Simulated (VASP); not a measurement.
ScH2:

```
Sc H
1.0
     0.00000    2.39158    2.39158
     2.39158    0.00000    2.39158
     2.39158    2.39158    0.00000
Sc H
1 2
Direct
  0.00000 0.00000 0.00000
  0.75000 0.75000 0.75000
  0.25000 0.25000 0.25000
```

| Property | Result |
| --- | --- |
| Program | VASP 6.6.1 |
| Task | single point |
| Functional | PBE |
| Potentials or basis | VASP PAW PBE potentials, release 64 (Sc_sv, H) |
| Cutoff | 520 eV |
| k mesh | 10 × 10 × 10 |
| Occupations | fermi-dirac, width 0.05 eV |
| Spin | no spin polarisation |

On this cell: pressure -0.3 GPa; largest force zero by symmetry; band gap on the k mesh none (metal or under the smearing width).

The same run follows on a disturbed copy (atoms moved at random, drawn with an rms of 0.05 Å):

```xyz
3
Lattice="0.0000 2.3916 2.3916 2.3916 0.0000 2.3916 2.3916 2.3916 0.0000" Properties=species:S:1:pos:R:3 pbc="T T T"
Sc   -0.0601    0.0018   -0.0094
H     3.5577    3.5993    3.6478
H     1.2137    1.1968    1.1858
```

Task: What changes?

Result: The energy (extrapolated to zero smearing) moves by +7.9 meV/atom; pressure -0.1 GPa; largest force 0.445 eV/Å; band gap on the k mesh none (metal or under the smearing width).

Forces on the atoms (eV/Å):
```
Sc   0.372  0.056  0.237
H   -0.069 -0.066 -0.302
H   -0.303  0.010  0.065
```

Stress tensor (GPa, compression positive):
```
-0.10  1.30  0.37
 1.30  0.02 -0.82
 0.37 -0.82 -0.07
```

Of two timed runs behind this (PBE single point; inputs of 3 atoms), the shorter needed 14 s of wall time and the longer 2.3 min, on one MPI rank of Intel Xeon 6975P-C (Granite Rapids). Launch command: `mpirun -np 1 vasp_std > vasp.out`. The hosts were shared, so the times are rough.
